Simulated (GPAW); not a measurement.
Wanted: an ASE script for a GPAW 26.7.0 run.

```yaml
Task: single point
Functional: PBE
Potentials_or_basis: GPAW PAW data sets (gpaw-data 1.2.1)
Cutoff: 600 eV
Basis: pw
k_mesh: 8 × 8 × 7
Occupations: gaussian, width 0.05 eV
Spin: no spin polarisation
Maxiter: 150
```

The structure of AuCl lies in AuCl.xyz:

```xyz
2
Lattice="3.8145588925 -2.2484310000 0.0000000000 3.8145588925 2.2484310000 0.0000000000 -3.6381783626 0.0000000000 3.9340612398" Properties=species:S:1:pos:R:3 pbc="T T T"
Au     3.2183496159      0.0000000000      3.9188206866
Cl    -1.1977654752      0.0000000000      3.7132581187
```

The cell comes from a database or a generator and needn't be the stable form of this composition.

These files were run (other wordings do the same):

run.py

```python
from ase.dft.bandgap import bandgap
from ase.io import read, write
from ase.units import Bohr, GPa
from gpaw import GPAW, PW
from gpaw.elf import elf_from_dft_calculation

atoms = read('AuCl.xyz')

calc = GPAW(mode=PW(600),
            xc='PBE',
            kpts={'size': (8, 8, 7), 'gamma': True},
            occupations={'name': 'methfessel-paxton', 'order': 0, 'width': 0.05},
            nbands=19,
            convergence={'density': 1e-05, 'energy': 1e-05},
            maxiter=150,
            txt='gpaw.txt')
atoms.calc = calc
energy = atoms.get_potential_energy()
forces = atoms.get_forces()
stress = atoms.get_stress()
calc.write('gs.gpw')
write('result.traj', atoms)
print(f'Energy: {energy:.6f} eV')
print('Forces (eV/A):')
print(forces.round(4))
print('Stress (GPa):', (stress / GPa).round(3))
print('Fermi level:', round(calc.get_fermi_level(), 4), 'eV')
print(f'Gap: {bandgap(calc)[0]:.4f} eV, direct: {bandgap(calc, direct=True)[0]:.4f} eV')

# fields on the real-space grid
write('density.cube', atoms, data=calc.get_pseudo_density() * Bohr**3)
write('potential.cube', atoms, data=calc.get_electrostatic_potential())
write('elf.cube', atoms, data=elf_from_dft_calculation(calc).data)
```

Potentials or basis: GPAW PAW data sets (gpaw-data 1.2.1), pw.

Command:

```bash
$ OMP_NUM_THREADS=1 python run.py
```

Results of the run:

The pressure is 0.3 GPa and the largest force is 0.097 eV/Å. The band gap on the k mesh is 1.27 eV, indirect (least direct gap 1.70 eV).

Caveat: with these Cu and Au data sets, volumes or pressures lay over 1.5 % or 2 GPa off other programs in two to four cells of ten; spin-orbit coupling is left out, which moves the levels of the heavy elements; an odd mesh through Γ misses points on the zone boundary, where band edges often lie; this functional lacks dispersion, which binds the layers, so the pressure and a relaxed spacing across them are unreliable.

It took 100 s on 1 thread of Intel(R) Xeon(R) Platinum 8375C CPU @ 2.90GHz (Ice Lake), on a shared host, peak memory 0.3 GiB.
